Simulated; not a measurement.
Crystal: TiRh.

```
Rh Ti
1.0
     2.98800    0.00000    0.00000
     0.00000    2.98800    0.00000
     0.00000    0.00000    3.35000
Rh Ti
1 1
Direct
  0.00000 0.00000 0.00000
  0.50000 0.50000 0.50000
```

Base run:

- Program: an electronic-structure code
- Functional: LDA
- Potentials or basis: all-electron LAPW, scalar-relativistic
- Cutoff: 263 eV
- Density cutoff: 1051 eV
- Basis error allowed: 0.001 eV/atom
- k mesh: 9 × 9 × 8
- Occupations: fermi-dirac, width 0.05 eV
- Spin: no spin polarisation

Its results: pressure -11.9 GPa.

Problem. The run is repeated on the same cell with these changes: functional from LDA to PBEsol. What comes out?

Solution. Pressure -6.7 GPa.

PBEsol binds less tightly than LDA, so the same cell stands under more pressure.

Not every run made on this cell is shown here.

Of two timed runs behind this (inputs of 2 atoms), the shorter took 25 s of wall time and the longer 46 s, on one thread of Intel Xeon at 2.5 GHz (Skylake/Cascade Lake) or Intel Xeon at 2.7 GHz. The hosts were shared, and the program was a development build.
